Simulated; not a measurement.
ZrPbO3: band structure with r2SCAN

The system is ZrPbO3.

```
CELL_PARAMETERS angstrom
4.20893 0.00000 0.00000
0.00000 4.20893 0.00000
0.00000 0.00000 4.20893
ATOMIC_POSITIONS crystal
Pb 0.50000 0.50000 0.50000
Zr 0.00000 0.00000 0.00000
O 0.00000 0.50000 0.00000
O 0.00000 0.00000 0.50000
O 0.50000 0.00000 0.00000
```

The cell is a database's computed one.

```yaml
Program: an electronic-structure code
Task: band structure
Functional: r2SCAN
Potentials_or_basis: built-in PAW
Cutoff: "500 eV (not typed: the program's choice for these potentials)"
k_mesh: 5 × 5 × 5
Occupations: fermi-dirac, width 0.05 eV
Spin: spin-orbit coupling, no magnetisation
Path: "[[\"G\", \"X\", \"M\", \"G\", \"R\", \"X\"], [\"M\", \"R\"]]"
Points_for_each_segment_of_the_path: 14
```

| Property | Result |
| --- | --- |
| Pressure | -5.6 GPa |
| Band gap along the path | 2.36 eV, indirect (least direct gap 2.46 eV) |

Levels at the corners of the path, in eV from the valence-band top:
```csv
point,band 41,band 42,band 43,band 44,band 45,band 46,band 47,band 48
Γ,-0.46,-0.46,-0.46,-0.46,4.10,4.10,4.10,4.10
X,-0.49,-0.49,-0.10,-0.10,2.36,2.36,4.18,4.18
M,-0.93,-0.93,0.00,0.00,3.39,3.39,5.17,5.17
Γ,-0.46,-0.46,-0.46,-0.46,4.10,4.10,4.10,4.10
R,-0.02,-0.02,-0.02,-0.02,4.51,4.51,6.47,6.47
X,-0.49,-0.49,-0.10,-0.10,2.36,2.36,4.18,4.18
M,-0.93,-0.93,0.00,0.00,3.39,3.39,5.17,5.17
R,-0.02,-0.02,-0.02,-0.02,4.51,4.51,6.47,6.47
```

Run time: 79 s on 2 threads of Arm Neoverse V1, on a shared host, peak memory 0.88 GiB.

Caveat: the PAW data sets come from PBE, with cores solved anew for the run's functional, which leaves a small shift of forces and pressure.
